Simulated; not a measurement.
**How far is PAW off for MnSe?**

```yaml
crystal:
  lattice:
    - [0.00000, 2.96054, 2.96054]
    - [2.96054, 0.00000, 2.96054]
    - [2.96054, 2.96054, 0.00000]
  atoms:
    - { symbol: Mn, position: [0.00000, 0.00000, 0.00000] }
    - { symbol: Se, position: [0.75000, 0.75000, 0.75000] }
```

Atoms are numbered in the order listed.

The conventional cell has a = 5.921 Å, b = 5.921 Å, c = 5.921 Å, α = 90.00°, β = 90.00°, γ = 90.00°. Mn (atom 1) has 4 Se at 2.56 Å as nearest neighbours. Se (atom 2) has 4 Mn at 2.56 Å as nearest neighbours.

Structure from Materials Project entry mp-2293 (possibly hypothetical), not relaxed further.

The magnetic state is the one reached from the start moments; no search over orders was made, so it needn't be the ground state.

All numbers are computed: DFT, LDA, PAW with the program's default frozen-core files, scalar-relativistic; DFT, LDA, all-electron PAW with datasets made for the crystal, scalar-relativistic; DFT, LDA, all-electron LAPW, scalar-relativistic.

For PAW: a Γ-centred 10×10×10 k mesh, Fermi–Dirac smearing of 0.08 eV, cutoff 420 eV, spin-polarised from start moments Mn1 4 μB; the PAW files were made with PBE, and the program remakes their frozen cores for this functional. The crystal-made all-electron datasets (AE datasets) take a cutoff of 340 eV at this cell. LAPW targets a basis error of 0.5 meV/atom. The runs share mesh, smearing and spin set-up. Plane-wave (PAW) pressures include the program's estimate of the Pulay term.

Stress and pressure are positive in compression.

Levels count from the Fermi level.

| quantity | PAW | AE datasets | LAPW |
| --- | --- | --- | --- |
| pressure (GPa) | -4.96 | -4.95 | -4.95 |
| moment of the cell (μB) | 4.877 | 4.875 | 4.875 |
| highest filled spin-up level at X (eV) | -1.979 | -1.977 | -1.977 |
| lowest empty spin-up level at X (eV) | 2.475 | 2.479 | 2.479 |
| highest filled spin-up level at K (eV) | -1.520 | -1.518 | -1.518 |
| lowest empty spin-up level at K (eV) | 3.298 | 3.301 | 3.301 |
| highest filled spin-up level at L (eV) | -0.638 | -0.636 | -0.636 |
| lowest empty spin-up level at L (eV) | 2.369 | 2.372 | 2.372 |

PAW's pressure differs from the LAPW value by about 0.01 GPa or less.

Time and hardware: 3 timed runs behind this (inputs of 2 atoms) needed 39 to 95 s of wall time each, on one thread (processor not recorded). Launch command: `dft run input.yaml --threads 1 --pin off --max-ram 3072MiB --backend cpu --events-out ev --progress --plain --runs-dir out`. The program was a development build.
